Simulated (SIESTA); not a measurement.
VO2 under changes of volume

One of the cells (12.336 Å³/atom); the others are scaled copies at fixed shape and fractional positions:

```
CELL_PARAMETERS angstrom
2.51207 -1.53360 0.00000
2.51207 1.53360 0.00000
-1.55291 0.00000 4.80323
ATOMIC_POSITIONS crystal
V 0.00000 0.00000 0.00000
O 0.26167 0.26167 0.79892
O 0.73833 0.73833 0.20108
```

The cell comes from a database or a generator and needn't be the stable form of this composition.

- Program: SIESTA 5.4.2
- Functional: AM05
- Potentials or basis: PseudoDojo 0.4 standard (PBEsol files)
- Basis: DZP (energy shift 0.002 Ry)
- Grid cutoff: 800 Ry
- Energy shift: 0.002 Ry
- k mesh: 7 × 7 × 4
- Occupations: fermi-dirac, width 0.05 eV
- Spin: collinear spin, ferromagnetic start
- Starting moments: [2.0, 0.0, 0.0] μB

```csv
volume (Å³/atom),energy over the lowest point (meV/atom),pressure (GPa),largest force (eV/Å)
11.596,0.00,1.2,0.855
11.843,1.47,-2.9,0.590
12.090,8.94,-6.6,0.467
12.336,?,?,?
12.583,39.44,-12.9,0.723
12.830,61.42,-15.5,0.935
13.077,87.20,-17.8,1.148
```

Q: What does the run at 12.336 Å³/atom give?

A: Energy over the lowest point 21.78 meV/atom; pressure -9.9 GPa; largest force 0.539 eV/Å.

Worked out: A Birch-Murnaghan fit of order 3 (a polynomial in V^(-2/3)) to the other rows has its minimum at 11.66 Å³/atom with B0 = V·E''(V) = 201 GPa and B' = 4.4 at fixed shape and positions, which overstates the stiffness. It gives 21.77 meV/atom at 12.336 Å³/atom, against the run's 21.78, and -dE/dV = -10.0 GPa, against -9.9.

Energies are extrapolated to zero smearing.

Caveats: semicore shells carry a single zeta, which can move pressures by several GPa and volumes by a few percent; the potentials were made for another functional, which shifts forces and pressure; the basis of atomic orbitals isn't converged, which shifts pressures, moduli and gaps.

Run times: 7 timed runs behind this (AM05 single point; inputs of 3 atoms) took 86 s to 1.7 min of wall time each (median 90 s), on one thread of Intel Xeon Platinum 8488C (Sapphire Rapids). Launch command of the longest: `siesta VO2.fdf > VO2.out 2>&1`. The hosts were shared, so the times are rough.
